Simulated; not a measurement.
**BaSnF6: one candidate structure**

Aim: relax BaSnF6 from this start, structure listed in a database for this formula (R-3, No. 148), and see where it ends.

Method: DFT PBEsol, scalar-relativistic, plane waves, PAW.

### Step 1. The system as given

It takes space group R-3 (No. 148, trigonal). The conventional cell has a = 7.403 Å, b = 7.403 Å, c = 7.406 Å, α = 90.00°, β = 90.00°, γ = 120.00°. Around Ba (site symmetry -3) lie 12 F at 2.80 to 2.93 Å. Sn (site symmetry -3) is surrounded by 6 F at 1.98 Å. Around F (site symmetry 1) lie 1 Sn at 1.98 Å and 2 Ba at 2.80 to 2.93 Å.

As a file:

```
CELL_PARAMETERS angstrom
3.70129 2.13694 2.46874
-3.70129 2.13694 2.46874
0.00000 -4.27388 2.46874
ATOMIC_POSITIONS crystal
Ba 0.00000 0.00000 0.00000
Sn 0.50000 0.50000 0.50000
F 0.27024 0.16388 0.56938
F 0.56938 0.27024 0.16388
F 0.83612 0.43062 0.72976
F 0.43062 0.72976 0.83612
F 0.72976 0.83612 0.43062
F 0.16388 0.56938 0.27024
```

### Step 2. A first look at the start

Contents of input.yaml:

```yaml
crystal:
  lattice:
    - [3.701286472, 2.136938741, 2.4687373207]
    - [-3.701286472, 2.136938741, 2.4687373207]
    - [0.0, -4.273877482, 2.4687373207]
  atoms:
    - { symbol: Ba, position: [0.0, 0.0, 0.0] }
    - { symbol: Sn, position: [0.5, 0.5, 0.5] }
    - { symbol: F, position: [0.27023798, 0.16388079, 0.56937845] }
    - { symbol: F, position: [0.56937845, 0.27023798, 0.16388079] }
    - { symbol: F, position: [0.83611921, 0.43062155, 0.72976202] }
    - { symbol: F, position: [0.43062155, 0.72976202, 0.83611921] }
    - { symbol: F, position: [0.72976202, 0.83611921, 0.43062155] }
    - { symbol: F, position: [0.16388079, 0.56937845, 0.27023798] }
basis:
  ecutwfc: 420
kpoints:
  mp_grid: { grid: [6, 6, 6] }
hamiltonian:
  xc: pbesol
scf:
  occupations: { method: gaussian, width: 0.1 }
  lower_state_search: "off"
output:
  forces: true
  stress: true
  eigenvalues: true
```

Started as:

```console
$ dft run input.yaml --threads 1 --pin off --max-ram 2560MiB --backend cpu --events-out ev --progress --plain --runs-dir out
```

The program printed:

```text
Warning: RAYON_NUM_THREADS=1 ignored (pool sized by the plan → 1); use --threads N
Engine: dft, aarch64-unknown-linux-gnu
Pseudopotentials: kind: paw
Pseudopotential: Ba, paw, valence charge 10, recommended cutoff 420 eV (normal), Ba.paw
Pseudopotential: Sn, paw, valence charge 14, recommended cutoff 420 eV (normal), Sn.paw
Pseudopotential: F, paw, valence charge 7, recommended cutoff 420 eV (normal), F.paw
Functional definition: PBEsol
  exchange = pbesol_x
  correlation = pbesol_c
Crystal: 8 atoms, lattice volume = 117.158 Å³
Basis set: ecut = 420 eV, 2271 PW (Γ), exchange–correlation on 72×72×72 points (8 copies of the dense FFT grid, shifted against one another)
Bands: 41, of which v1, the nominal top of the filled ones, is band 33 counted from 1 (32 counted from 0)
Symmetry: 6 space group operations
Space group: R-3 (ITA 148), of the structure as read, at distance tolerance 4.9e-5 Å
k-points: 40 of 216
Non-local potential: Ba, projectors of the file, l = 0: 3, l = 1: 2, l = 2: 2, l = 3: 2
Non-local potential: Sn, projectors of the file, l = 0: 2, l = 1: 2, l = 2: 2, l = 3: 2
Non-local potential: F, projectors of the file, l = 0: 2, l = 1: 2, l = 2: 1
PAW form: soft (Blöchl's): semilocal exchange-correlation on the pseudo side does not see the compensation charge
PAW frozen core: Ba, regenerated for the run's functional, and the local potential with it (the file was generated under x = pbe(κ = 0.804, μ = 0.2195149727645171), c = pbe(β = 0.06672455060314922))
PAW frozen core: Sn, regenerated for the run's functional, and the local potential with it (the file was generated under x = pbe(κ = 0.804, μ = 0.2195149727645171), c = pbe(β = 0.06672455060314922))
PAW frozen core: F, regenerated for the run's functional, and the local potential with it (the file was generated under x = pbe(κ = 0.804, μ = 0.2195149727645171), c = pbe(β = 0.06672455060314922))
PAW one-centre angular grid: Ba, 194 points (default); XC on 64 Gauss nodes
PAW one-centre angular grid: Sn, 590 points (default); XC on 64 Gauss nodes
PAW one-centre angular grid: F, 110 points (default); XC on 64 Gauss nodes
Initial density: superposition of atomic densities (neutral atoms: chi_scale 0, normalization atom), corrected by the library's trained network
Initial wavefunctions: pseudopotential atomic-orbital guess
Functional: x = pbesol(κ = 0.804, μ = 0.12345679012345678), c = pbesol(β = 0.046)
SCF iter   1: F=—  HF=-16623.024361 eV  |F-HF|=—  |Δ(HF+E_count)|=         —  Δρ=1.39e-2  dr2=1.43e-1  ethr=1.77e-3  ⟨swp⟩=10.2  Hψ=9099  notcnv=0  defer=30
preconditioner: auto → Resta (q_TF=auto, 2.479 Å⁻¹)  ε∞=3.3  [insulator: Δε(μ)=5.211 eV  Ē_g=18.207 eV  σ=0.100 eV  W_gap=1.00  n_scr=24 (ndim 8)  ℏωp=27.9 eV  f_vac=0.055  D(μ)=0.00/eV (n_scr^D=0)  ε∞_Penn≈3.3]
SCF iter   2: F=—  HF=-16622.980876 eV  |F-HF|=—  |Δ(HF+E_count)|=   4.35e-2  Δρ=2.16e-3  dr2=1.88e-3  ethr=2.17e-4  ⟨swp⟩=2.3  Hψ=2916  notcnv=0  defer=75
SCF iter   3: F=—  HF=-16622.980780 eV  |F-HF|=—  |Δ(HF+E_count)|=   9.57e-5  Δρ=8.57e-4  dr2=5.56e-4  ethr=2.85e-6  ⟨swp⟩=2.0  Hψ=2744  notcnv=0  defer=35
automatic band count: iteration 3 solves 40 bands in place of 41: the levels show a gap, and the empty bands left out lie too high to hold charge; the band table lists the bands solved (type scf.n_extra_bands for more)
SCF iter   4: F=—  HF=-16622.980994 eV  |F-HF|=—  |Δ(HF+E_count)|=   2.14e-4  Δρ=2.52e-4  dr2=4.44e-5  ethr=8.43e-7  ⟨swp⟩=2.0  Hψ=2879  notcnv=0  defer=35
SCF iter   5: F=—  HF=-16622.981034 eV  |F-HF|=—  |Δ(HF+E_count)|=   4.00e-5  Δρ=3.23e-5  dr2=1.18e-6  ethr=6.73e-8  ⟨swp⟩=2.1  Hψ=2404  notcnv=0  defer=35
SCF iter   6: F=-16622.981037 eV  HF=-16622.981037 eV  |F-HF|=4.07e-8  |Δ(HF+E_count)|=   2.46e-6  Δρ=4.09e-6  dr2=2.94e-8  ethr=1.52e-10  ⟨swp⟩=10.9  Hψ=9009  notcnv=0
SCF 1 converged in 6 iterations: F = -16622.981037 eV  dr2 = 2.94e-8
SCF converged after 6 iterations
Free energy (F): -16622.981037 eV
Harris-Foulkes:  -16622.981037 eV  (|F-HF|=4.07e-8)
Internal energy: -16622.981037 eV  (E = F + TS)
E sigma→0 (E₀):  -16622.981037 eV
Fermi energy:    5.899175 eV
--- Per-component energies (eV) ---
  E_band       = -350.614220
  E_kinetic    = 1593.687520
  E_local      = -5034.091405  (includes V_loc(G=0)·N_el)
  E_nonlocal   = 473.518829
  E_hartree    = 2129.851878
  E_xc         = -1013.945694
  E_vxc        = -836.781669  (∫ρ·V_xc dr)
  E_paw        = -10380.400331  (= ΣΔE_a)
  E_vpaw       = -806.669587  (= ΣTr[D̂ρ^β])
  E_aug_tail   = 0.012125  (compensation charges beyond the density's cutoff)
  E_ewald      = -4392.304888
  E_core_change = 0.690929  (= ΣΔE_core)
  E_smearing   = -0.000000  (= −TS)
  E_closure    = -0.000000  (closes the sum)
  Σ components = -16622.981037   (vs F -16622.981037, Δ=0.00e0)
--- Forces (eV/Å), atoms counted from 1 ---
  atom   1  Ba     0.00000000     0.00000000     0.00000000
  atom   2  Sn     0.00000000    -0.00000000     0.00000000
  atom   3  F     -0.03282830    -0.04433839    -0.06790916
  atom   4  F      0.05481233    -0.00626095    -0.06790916
  atom   5  F      0.02198402    -0.05059934     0.06790916
  atom   6  F     -0.05481233     0.00626095     0.06790916
  atom   7  F      0.03282830     0.04433839     0.06790916
  atom   8  F     -0.02198402     0.05059934    -0.06790916
  max |Σ_I F_I| component: 1.39e-17 eV/Å
--- Stress (GPa, compression-positive) ---
       -0.247499      -0.000001      -0.000000
        0.000001      -0.247499       0.000000
       -0.000000       0.000000      -0.419496
  P = ⅓ Tr σ = -0.3048 GPa (-3.048 kbar)
--- Band table (eV; the first three rows and the last of 40) ---
  k-point 0: bands = ["-19.7491", "-17.4322", "-17.4322", "-17.1746", "-16.5568", "-16.4739", "-16.4739", "-14.8551", "-14.8551", "-14.8446", "-13.7342", "-13.7342", "-4.8856", "-4.8856", "-4.8847", "-2.1168", "0.3134", "0.7387", "0.7387", "1.3288", "1.3288", "1.7390", "2.0945", "2.0945", "2.3197", "2.3197", "2.4414", "2.5729", "2.5729", "2.6353", "3.1361", "3.1361", "3.2103", "8.5708", "13.0276", "13.0276", "13.6326", "13.7704", "13.7704", "14.3873"]
  k-point 1: bands = ["-19.7385", "-17.4352", "-17.4287", "-17.1751", "-16.5702", "-16.4905", "-16.4671", "-14.8552", "-14.8543", "-14.8441", "-13.7343", "-13.7289", "-4.9152", "-4.8785", "-4.8685", "-2.0299", "0.2296", "0.5633", "0.6590", "1.4444", "1.4526", "1.8012", "2.0626", "2.0701", "2.2730", "2.3520", "2.4839", "2.5075", "2.6623", "2.6859", "3.0398", "3.1255", "3.2177", "8.8347", "12.8677", "12.9520", "13.3087", "13.4719", "13.8020", "14.1734"]
  k-point 2: bands = ["-19.7168", "-17.4447", "-17.4233", "-17.1667", "-16.6167", "-16.5096", "-16.4522", "-14.8553", "-14.8531", "-14.8429", "-13.7344", "-13.7185", "-4.9724", "-4.8646", "-4.8366", "-1.8391", "0.0761", "0.3589", "0.5118", "1.4566", "1.7016", "1.8682", "1.9461", "2.1662", "2.2715", "2.3137", "2.4687", "2.5337", "2.7016", "2.7873", "2.9819", "3.0991", "3.2221", "9.3914", "12.3772", "12.7644", "12.7897", "13.3215", "13.9503", "14.1896"]
  k-point 39: bands = ["-19.6487", "-17.5026", "-17.5026", "-16.9873", "-16.6974", "-16.4813", "-16.4813", "-14.8512", "-14.8512", "-14.8378", "-13.8019", "-13.8019", "-5.0258", "-4.7652", "-4.7652", "-2.0933", "0.1551", "0.6705", "0.6705", "1.7612", "1.7939", "1.7939", "2.0096", "2.0096", "2.0668", "2.4731", "2.4731", "2.4991", "2.4991", "2.7523", "3.0280", "3.1560", "3.1560", "9.9886", "12.1121", "12.2708", "12.2708", "13.9783", "13.9783", "15.2165"]
```

It took 11 s on 1 thread of Arm Neoverse V2, shared host; peak memory 0.44 GiB.

The probe gives pressure -0.3 GPa, largest force 0.09 eV/Å, gap on this mesh 5.35 eV.

(Part 1 of 2 ends here.)
